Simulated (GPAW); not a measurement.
# PtS: relaxation of cell and atoms with PBEsol+D4

PtS:

```
Pt S
1.0
     3.49446    0.00000    0.00000
     0.00000    3.49446    0.00000
     0.00000    0.00000    6.11629
Pt S
2 2
Direct
  0.00000 0.50000 0.00000
  0.50000 0.00000 0.50000
  0.00000 0.00000 0.25000
  0.00000 0.00000 0.75000
```

The cell comes from a database or a generator and needn't be the stable form of this composition.

```json
{
  "Program": "GPAW 26.7.0",
  "Task": "relaxation of cell and atoms",
  "Functional": "PBEsol",
  "Dispersion": "D4",
  "Potentials or basis": "PAW data sets generated in the run's folder for this functional",
  "Cutoff": "600 eV",
  "Basis": "pw",
  "k mesh": "6 × 6 × 3",
  "Occupations": "fermi-dirac, width 0.05 eV",
  "Spin": "no spin polarisation",
  "Maxiter": "150",
  "Optimizer": "BFGS",
  "Fmax": "0.02 eV/Å",
  "Max steps": "60",
  "Convergence": "density=1e-05 forces=0.0001"
}
```

- Relaxed volume: 18.04 Å³/atom
- Relaxed cell: a = 3.447 Å, b = 3.447 Å, c = 6.073 Å, α = 90.00°, β = 90.00°, γ = 90.00°
- Space group after relaxing (to 0.05 Å): P4_2/mmc (No. 131)
- Energy gained by relaxing: 10.0 meV/atom
- Ionic steps: 8
- Pressure after relaxing: -0.1 GPa
- Band gap on the k mesh: 0.48 eV, direct
- Dispersion energy per atom: -0.293 eV

The path:
```csv
step,energy change (eV),largest force (eV/Å),pressure (GPa),volume (Å³)
1,0.0000,0.0000,-5.08,74.69
2,-0.0137,0.0000,-4.16,74.22
3,-0.0387,0.0000,0.18,72.20
4,-0.0390,0.0000,-0.05,72.30
5,-0.0392,0.0000,-0.19,72.34
6,-0.0397,0.0001,-0.36,72.35
7,-0.0400,0.0001,-0.31,72.27
8,-0.0401,0.0001,-0.11,72.15
```

Final structure:
```
Pt S
1.0
     3.44673    0.00000    0.00000
     0.00000    3.44673    0.00000
     0.00000    0.00000    6.07345
Pt S
2 2
Direct
  0.00000 0.50000 0.00000
  0.50000 0.00000 0.50000
  0.00000 0.00000 0.25000
  0.00000 0.00000 0.75000
```

Levels at points of the mesh, in eV from the valence-band top:
| k point | band 19 | band 20 | band 21 | band 22 | band 23 | band 24 | band 25 | band 26 |
| --- | --- | --- | --- | --- | --- | --- | --- | --- |
| (0.00, 0.00, 0.00) | -2.26 | -2.05 | -1.95 | -1.55 | 3.52 | 3.52 | 3.80 | 5.08 |
| (0.00, 0.50, 0.00) | -2.24 | -1.02 | -0.47 | -0.35 | 1.15 | 2.67 | 2.85 | 5.05 |
| (0.50, 0.00, 0.00) | -2.24 | -1.02 | -0.47 | -0.35 | 1.15 | 2.67 | 2.85 | 5.05 |
| (0.50, 0.50, 0.00) | -2.47 | -2.04 | 0.00 | 0.00 | 0.48 | 1.07 | 4.39 | 5.81 |

Run time: 5.9 min on 1 thread of Arm Neoverse V1 (shared host), peak memory 0.45 GiB.

Caveat: the real-space grid changes only in steps as the cell moves; spin-orbit coupling is left out, which moves the levels of the heavy elements; an odd mesh through Γ misses points on the zone boundary, where band edges often lie. Expect the measured gap to be larger: semilocal functionals such as PBEsol lack the derivative discontinuity.
